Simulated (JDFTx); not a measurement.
# SbAs (R3m) in JDFTx: settings compared

One crystal, SbAs, is run at these levels: r2SCAN, TASK; tasks: band structure.

Everything below comes from runs of JDFTx 1.7.0 (patched build). Logs are shortened: lines on timing, memory, paths and dates and some standing lists are left out, and cuts for length are marked. The log counts tension as positive stress, the text compression.

### Step 1. The crystal as given

The structure is trigonal, space group R3m (No. 160). Conventional cell: a = 4.065 Å, b = 4.065 Å, c = 11.150 Å, α = 90.00°, β = 90.00°, γ = 120.00°. Sb (site symmetry 3m) has 3 As at 2.73 Å as nearest neighbours. As (site symmetry 3m) has 3 Sb at 2.73 Å as nearest neighbours.

The cell is a database's computed one.

### Step 2. Band structure, r2SCAN

bands.in reads:

```
include SbAs.lattice
coords-type Lattice
include SbAs.ionpos

ion-species pseudo/Sb.upf
ion-species pseudo/As.upf
elec-cutoff 40 320
elec-ex-corr mgga-x-r2scan mgga-c-r2scan
elec-smearing Fermi 0.0018374661
elec-n-bands 16
electronic-minimize nIterations 30 energyDiffThreshold 1e-06
davidson-band-ratio 1.3
forces-output-coords Cartesian
include path.kpoints
symmetries none
fix-electron-density run.$VAR

dump-name bands.$VAR
dump End Ecomponents EigStats BandEigs Kpoints Forces
```

SbAs.lattice reads:

```
lattice \
    3.8412729801    -3.8412729801     0.0000000000 \
    2.2177599891     2.2177599891    -4.4355199781 \
    7.0233453433     7.0233453433     7.0233453433
```

SbAs.ionpos reads:

```
ion Sb     0.7709015900     0.7709015900     0.7709015900 1
ion As     0.2291004100     0.2291004100     0.2291004100 1
```

path.kpoints reads:

```
kpoint +0.0000000000 +0.0000000000 +0.0000000000 0.020000000000
kpoint +0.0833333333 +0.0000000000 +0.0000000000 0.020000000000
kpoint +0.1666666667 +0.0000000000 +0.0000000000 0.020000000000
kpoint +0.2500000000 +0.0000000000 +0.0000000000 0.020000000000
kpoint +0.3333333333 +0.0000000000 +0.0000000000 0.020000000000
kpoint +0.4166666667 +0.0000000000 +0.0000000000 0.020000000000
kpoint +0.5000000000 +0.0000000000 +0.0000000000 0.020000000000
kpoint +0.5000000000 +0.0466280712 -0.0466280712 0.020000000000
kpoint +0.5000000000 +0.0932561423 -0.0932561423 0.020000000000
kpoint +0.5000000000 +0.1398842135 -0.1398842135 0.020000000000
kpoint +0.5000000000 +0.1865122847 -0.1865122847 0.020000000000
kpoint +0.5000000000 +0.2331403558 -0.2331403558 0.020000000000
kpoint +0.7668596442 +0.5000000000 +0.2331403558 0.020000000000
kpoint +0.7134877153 +0.5000000000 +0.2865122847 0.020000000000
kpoint +0.6601157865 +0.5000000000 +0.3398842135 0.020000000000
kpoint +0.6067438577 +0.5000000000 +0.3932561423 0.020000000000
kpoint +0.5533719288 +0.5000000000 +0.4466280712 0.020000000000
kpoint +0.5000000000 +0.5000000000 +0.5000000000 0.020000000000
kpoint +0.4166666667 +0.4166666667 +0.4166666667 0.020000000000
kpoint +0.3333333333 +0.3333333333 +0.3333333333 0.020000000000
kpoint +0.2500000000 +0.2500000000 +0.2500000000 0.020000000000
kpoint +0.1666666667 +0.1666666667 +0.1666666667 0.020000000000
kpoint +0.0833333333 +0.0833333333 +0.0833333333 0.020000000000
kpoint +0.0000000000 +0.0000000000 +0.0000000000 0.020000000000
kpoint +0.0407300198 +0.0000000000 -0.0407300198 0.020000000000
kpoint +0.0814600395 +0.0000000000 -0.0814600395 0.020000000000
kpoint +0.1221900593 +0.0000000000 -0.1221900593 0.020000000000
kpoint +0.1629200791 +0.0000000000 -0.1629200791 0.020000000000
kpoint +0.2036500988 +0.0000000000 -0.2036500988 0.020000000000
kpoint +0.2443801186 +0.0000000000 -0.2443801186 0.020000000000
kpoint +0.2851101384 +0.0000000000 -0.2851101384 0.020000000000
kpoint +0.3258401581 +0.0000000000 -0.3258401581 0.020000000000
kpoint +0.3665701779 +0.0000000000 -0.3665701779 0.020000000000
kpoint +0.6334298221 +0.3665701779 +0.0000000000 0.020000000000
kpoint +0.5667149110 +0.4332850890 +0.0000000000 0.020000000000
kpoint +0.5000000000 +0.5000000000 +0.0000000000 0.020000000000
kpoint +0.5667149110 +0.5667149110 +0.1165701779 0.020000000000
kpoint +0.6334298221 +0.6334298221 +0.2331403558 0.020000000000
kpoint +0.6111915184 +0.6111915184 +0.2776169632 0.020000000000
kpoint +0.5889532147 +0.5889532147 +0.3220935706 0.020000000000
kpoint +0.5667149110 +0.5667149110 +0.3665701779 0.020000000000
kpoint +0.5444766074 +0.5444766074 +0.4110467853 0.020000000000
kpoint +0.5222383037 +0.5222383037 +0.4555233926 0.020000000000
kpoint +0.5000000000 +0.5000000000 +0.5000000000 0.020000000000
kpoint +0.5000000000 +0.0000000000 +0.0000000000 0.020000000000
kpoint +0.5533719288 +0.0733140356 +0.0733140356 0.020000000000
kpoint +0.6067438577 +0.1466280712 +0.1466280712 0.020000000000
kpoint +0.6601157865 +0.2199421067 +0.2199421067 0.020000000000
kpoint +0.7134877153 +0.2932561423 +0.2932561423 0.020000000000
kpoint +0.7668596442 +0.3665701779 +0.3665701779 0.020000000000
```

Potentials or basis: SG15-PBE-1.2 with smoothed tails.

Launch:

```sh
> jdftx -c 1 -i bands.in -o bands.out
```

Log:

```text
*************** JDFTx 1.7.0 (patched build) ***************

Input parsed successfully to the following command list (including defaults):
[... the input with its defaults ...]

---------- Initializing the Grid ----------
R =
[      3.84127     -3.84127            0  ]
[      2.21776      2.21776     -4.43552  ]
[      7.02335      7.02335      7.02335  ]
unit cell volume = 358.992
G =
[   0.817852   0.472187   0.298205  ]
[  -0.817852   0.472187   0.298205  ]
[ -8.65816e-18  -0.944374   0.298205  ]
Minimum fftbox size, Smin = [  68  68  68  ]
Chosen fftbox size, S = [  70  70  70  ]

---------- Initializing tighter grid for wavefunction operations ----------
R =
[      3.84127     -3.84127            0  ]
[      2.21776      2.21776     -4.43552  ]
[      7.02335      7.02335      7.02335  ]
unit cell volume = 358.992
G =
[   0.817852   0.472187   0.298205  ]
[  -0.817852   0.472187   0.298205  ]
[ -8.65816e-18  -0.944374   0.298205  ]
Minimum fftbox size, Smin = [  48  48  48  ]
Chosen fftbox size, S = [  48  48  48  ]

---------- Exchange Correlation functional ----------
Initialized LibXC exchange functional 'Re-regularized SCAN exchange by Furness et al'
Initialized LibXC correlation functional 'Re-regularized SCAN correlation by Furness et al'

---------- Setting up pseudopotentials ----------
Width of ionic core gaussian charges (only for fluid interactions / plotting) set to 0

Reading pseudopotential file 'pseudo/Sb.upf':
  'Sb' pseudopotential, 'PBE' functional
  Generated using ONCVPSP code by D. R. Hamann
  15 valence electrons, 0 orbitals, 6 projectors, 602 radial grid points, with lMax = 2
  Core radius for overlap checks: 2.77 bohrs.

Reading pseudopotential file 'pseudo/As.upf':
  'As' pseudopotential, 'PBE' functional
  Generated using ONCVPSP code by D. R. Hamann
  5 valence electrons, 0 orbitals, 6 projectors, 602 radial grid points, with lMax = 2
  Core radius for overlap checks: 2.53 bohrs.

Initialized 2 species with 2 total atoms.

Folded 50 k-points by 1x1x1 to 50 k-points.

---------- Setting up k-points, bands, fillings ----------
No reducable k-points.
Computing the number of bands and number of electrons
Calculating initial fillings.
nElectrons:  20.000000   nBands: 16   nStates: 50

----- Setting up reduced wavefunction bases (one per k-point) -----
average nbasis = 4331.620 , ideal nbasis = 4337.795

---------- Setting up ewald sum ----------
Optimum gaussian width for ewald sums = 2.580185 bohr.
Real space sum over 1331 unit cells with max indices [  5  5  5  ]
Reciprocal space sum over 2197 terms with max indices [  6  6  6  ]

---------- Allocating electronic variables ----------
Reading n from file 'run.n' ... done
Reading tau from file 'run.tau' ... done
Initializing wave functions:  (No orbitals for LCAO)  bandwidth-limited random numbers

----------- Band structure minimization -------------
Minimization will be done independently for each quantum number.

---- Minimization of quantum number:     0  [ +0.0000000 +0.0000000 +0.0000000 ]  0.040000000 ----
BandDavidson: Iter:   0  Eband: +0.354167273102997
BandDavidson: Iter:   1  Eband: +0.206485380334571  dEband: -1.476819e-01
BandDavidson: Iter:   2  Eband: +0.075704900919865  dEband: -1.307805e-01
BandDavidson: Iter:   3  Eband: +0.034190356284228  dEband: -4.151454e-02
[... 742 lines of inner loops ...]
BandDavidson: Iter:  10  Eband: +0.024677028434034  dEband: -2.825121e-06
BandDavidson: Iter:  11  Eband: +0.024676121839595  dEband: -9.065944e-07
BandDavidson: Converged (dEband<1.000000e-06)
	FillingsUpdate:  mu: +0.356175534  nElectrons: 20.000000
WARNING: these k-points are no uniform mesh, so that mu and the fillings of partly filled bands are only those of these points: take mu from the calculation that made the density or potential.

Dumping 'bands.eigStats' ...
	eMin: -0.706975 at state 35 ( [ +0.500000 +0.500000 +0.000000 ] spin 0 )
	HOMO: +0.353205 at state 6 ( [ +0.500000 +0.000000 +0.000000 ] spin 0 )
	mu  : +0.356176
	LUMO: +0.357433 at state 42 ( [ -0.477762 -0.477762 +0.455523 ] spin 0 )
	eMax: +0.790794 at state 12 ( [ -0.233140 +0.500000 +0.233140 ] spin 0 )
	HOMO-LUMO gap: +0.004228
	Optical gap  : +0.029307 at state 6 ( [ +0.500000 +0.000000 +0.000000 ] spin 0 )
Done!
[note: mu, HOMO and LUMO in a band run belong to the points of the path alone and aren't those of the crystal]
```

It took 75 s on 1 thread of Intel Xeon 6975P-C (Granite Rapids), shared host; peak memory 0.14 GiB.

The run converged, but some of its settings lie outside the range that counts as converged, so its numbers aren't taken as properties of the crystal.

What came out:

- Band gap along the path: none (metal or under the smearing width)

Caveat: the k mesh is coarse (spacing up to 0.94 Å⁻¹), so the values aren't converged; spin-orbit coupling is left out, which moves the levels of the heavy elements.

### Step 3. Band structure, TASK

Edit bands.in of step 2 so:

```diff
@@ -7,3 +7,3 @@
 elec-cutoff 40 320
-elec-ex-corr mgga-x-r2scan mgga-c-r2scan
+elec-ex-corr mgga-x-task lda-c-pw
 elec-smearing Fermi 0.0018374661
```

SbAs.lattice is that of step 2.

SbAs.ionpos is that of step 2.

path.kpoints is that of step 2.

Potentials or basis: SG15-PBE-1.2 with smoothed tails.

Launch:

```sh
> jdftx -c 1 -i bands.in -o bands.out
```

Log:

```text
*************** JDFTx 1.7.0 (patched build) ***************

Input parsed successfully to the following command list (including defaults):
[... the input with its defaults ...]

---------- Initializing the Grid ----------
R =
[      3.84127     -3.84127            0  ]
[      2.21776      2.21776     -4.43552  ]
[      7.02335      7.02335      7.02335  ]
unit cell volume = 358.992
G =
[   0.817852   0.472187   0.298205  ]
[  -0.817852   0.472187   0.298205  ]
[ -8.65816e-18  -0.944374   0.298205  ]
Minimum fftbox size, Smin = [  68  68  68  ]
Chosen fftbox size, S = [  70  70  70  ]

---------- Initializing tighter grid for wavefunction operations ----------
R =
[      3.84127     -3.84127            0  ]
[      2.21776      2.21776     -4.43552  ]
[      7.02335      7.02335      7.02335  ]
unit cell volume = 358.992
G =
[   0.817852   0.472187   0.298205  ]
[  -0.817852   0.472187   0.298205  ]
[ -8.65816e-18  -0.944374   0.298205  ]
Minimum fftbox size, Smin = [  48  48  48  ]
Chosen fftbox size, S = [  48  48  48  ]

---------- Exchange Correlation functional ----------
Initialized LibXC exchange functional 'TASK exchange of Aschebrock and Kuemmel'
Initialized LibXC correlation functional 'Perdew & Wang'

---------- Setting up pseudopotentials ----------
Width of ionic core gaussian charges (only for fluid interactions / plotting) set to 0

Reading pseudopotential file 'pseudo/Sb.upf':
  'Sb' pseudopotential, 'PBE' functional
  Generated using ONCVPSP code by D. R. Hamann
  15 valence electrons, 0 orbitals, 6 projectors, 602 radial grid points, with lMax = 2
  Core radius for overlap checks: 2.77 bohrs.

Reading pseudopotential file 'pseudo/As.upf':
  'As' pseudopotential, 'PBE' functional
  Generated using ONCVPSP code by D. R. Hamann
  5 valence electrons, 0 orbitals, 6 projectors, 602 radial grid points, with lMax = 2
  Core radius for overlap checks: 2.53 bohrs.

Initialized 2 species with 2 total atoms.

Folded 50 k-points by 1x1x1 to 50 k-points.

---------- Setting up k-points, bands, fillings ----------
No reducable k-points.
Computing the number of bands and number of electrons
Calculating initial fillings.
nElectrons:  20.000000   nBands: 16   nStates: 50

----- Setting up reduced wavefunction bases (one per k-point) -----
average nbasis = 4331.620 , ideal nbasis = 4337.795

---------- Setting up ewald sum ----------
Optimum gaussian width for ewald sums = 2.580185 bohr.
Real space sum over 1331 unit cells with max indices [  5  5  5  ]
Reciprocal space sum over 2197 terms with max indices [  6  6  6  ]

---------- Allocating electronic variables ----------
Reading n from file 'run.n' ... done
Reading tau from file 'run.tau' ... done
Initializing wave functions:  (No orbitals for LCAO)  bandwidth-limited random numbers

----------- Band structure minimization -------------
Minimization will be done independently for each quantum number.

---- Minimization of quantum number:     0  [ +0.0000000 +0.0000000 +0.0000000 ]  0.040000000 ----
BandDavidson: Iter:   0  Eband: +0.374515030173528
BandDavidson: Iter:   1  Eband: +0.220057123033257  dEband: -1.544579e-01
BandDavidson: Iter:   2  Eband: +0.081993209226377  dEband: -1.380639e-01
BandDavidson: Iter:   3  Eband: +0.037372443287370  dEband: -4.462077e-02
[... 757 lines of inner loops ...]
BandDavidson: Iter:  11  Eband: +0.027054403441705  dEband: -1.625620e-06
BandDavidson: Iter:  12  Eband: +0.027053797804719  dEband: -6.056370e-07
BandDavidson: Converged (dEband<1.000000e-06)
	FillingsUpdate:  mu: +0.359650834  nElectrons: 20.000000
WARNING: these k-points are no uniform mesh, so that mu and the fillings of partly filled bands are only those of these points: take mu from the calculation that made the density or potential.

Dumping 'bands.eigStats' ...
	eMin: -0.703928 at state 35 ( [ +0.500000 +0.500000 +0.000000 ] spin 0 )
	HOMO: +0.359637 at state 16 ( [ -0.446628 +0.500000 +0.446628 ] spin 0 )
	mu  : +0.359651
	LUMO: +0.361409 at state 44 ( [ +0.500000 +0.000000 +0.000000 ] spin 0 )
	eMax: +0.842116 at state 12 ( [ -0.233140 +0.500000 +0.233140 ] spin 0 )
	HOMO-LUMO gap: +0.001773
	Optical gap  : +0.008438 at state 16 ( [ -0.446628 +0.500000 +0.446628 ] spin 0 )
Done!
[note: mu, HOMO and LUMO in a band run belong to the points of the path alone and aren't those of the crystal]
```

It took 78 s on 1 thread of Intel Xeon 6975P-C (Granite Rapids), shared host; peak memory 0.14 GiB.

The run converged, but some of its settings lie outside the range that counts as converged, so its numbers aren't taken as properties of the crystal.

What came out:

| Property | Result |
| --- | --- |
| Band gap along the path | 0.05 eV, indirect (least direct gap 0.23 eV) |

Caveat: the k mesh is coarse (spacing up to 0.94 Å⁻¹), so the values aren't converged; spin-orbit coupling is left out, which moves the levels of the heavy elements.
